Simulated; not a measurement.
# Where the states of KMgH₃ lie

```cif
data_structure
_symmetry_space_group_name_H-M 'P 1'
_symmetry_Int_Tables_number 1
_cell_length_a 4.0250
_cell_length_b 4.0250
_cell_length_c 4.0250
_cell_angle_alpha 90.000
_cell_angle_beta 90.000
_cell_angle_gamma 90.000
_cell_volume 65.21
loop_
_atom_site_label
_atom_site_type_symbol
_atom_site_fract_x
_atom_site_fract_y
_atom_site_fract_z
_atom_site_occupancy
K1 K 0.00000 0.00000 0.00000 1
Mg1 Mg 0.50000 0.50000 0.50000 1
H1 H 0.00000 0.50000 0.50000 1
H2 H 0.50000 0.00000 0.50000 1
H3 H 0.50000 0.50000 0.00000 1
```

The runs use the primitive cell with vectors (4.025, 0.000, 0.000), (0.000, 4.025, 0.000), (0.000, 0.000, 4.025) Å, to which the k mesh refers.

The cell is COD entry 1539294, as deposited and not checked against the literature; nothing was relaxed.

Method: DFT, PBE, all-electron LAPW, scalar-relativistic.

The runs use a Γ-centred 6×6×6 k mesh, Fermi–Dirac smearing of 0.03 eV, basis error target 0.5 meV/atom, no spin polarisation.

States per eV and cell, averaged over 0.6 eV, from -5.8 to 3.6 eV, with energies (bin centres) from the valence-band top; empty bins are left out. The partial columns, the largest 4 alone, are projections on Löwdin-orthogonalised atomic shells (those that the program's projection atoms carry: the occupied ones and, for some elements, an empty d or f shell; other empty shells have no column), summed over atoms of an element. Weights on diffuse s and p shells depend on that basis and aren't pure angular character.

```json
{"E (eV)": "-5.6", "total": "0.01", "H 1s": "0.00", "Mg 3s": "0.00", "K 4s": "0.00", "K 3p": "0.00"}
{"E (eV)": "-5.0", "total": "0.27", "H 1s": "0.12", "Mg 3s": "0.07", "K 4s": "0.07", "K 3p": "0.01"}
{"E (eV)": "-4.4", "total": "0.63", "H 1s": "0.32", "Mg 3s": "0.17", "K 4s": "0.11", "K 3p": "0.02"}
{"E (eV)": "-3.8", "total": "1.15", "H 1s": "0.69", "Mg 3s": "0.33", "K 4s": "0.08", "K 3p": "0.04"}
{"E (eV)": "-3.2", "total": "0.98", "H 1s": "0.66", "Mg 3s": "0.27", "K 4s": "0.02", "K 3p": "0.02"}
{"E (eV)": "-2.6", "total": "0.49", "H 1s": "0.38", "Mg 3s": "0.05", "K 4s": "0.04", "K 3p": "0.00"}
{"E (eV)": "-2.0", "total": "2.67", "H 1s": "2.39", "Mg 3s": "0.02", "K 4s": "0.14", "K 3p": "0.03"}
{"E (eV)": "-1.4", "total": "1.86", "H 1s": "1.72", "Mg 3s": "0.03", "K 4s": "0.04", "K 3p": "0.01"}
{"E (eV)": "-0.8", "total": "1.61", "H 1s": "1.51", "Mg 3s": "0.01", "K 4s": "0.01", "K 3p": "0.00"}
{"E (eV)": "-0.2", "total": "0.34", "H 1s": "0.32", "Mg 3s": "0.00", "K 4s": "0.00", "K 3p": "0.00"}
{"E (eV)": "2.8", "total": "0.03", "H 1s": "0.00", "Mg 3s": "0.03", "K 4s": "0.00", "K 3p": "0.00"}
{"E (eV)": "3.4", "total": "0.22", "H 1s": "0.02", "Mg 3s": "0.15", "K 4s": "0.02", "K 3p": "0.00"}
```

(1) Which of the resolved shells contributes most in the top eV of the valence band?

## Answers

(1) H 1s, with 95 % of all states there; K 4s follows with 1 %.

The run behind this (5 atoms in its input) needed 9.5 s of wall time on 2 threads (processor not recorded). The program was a development build.
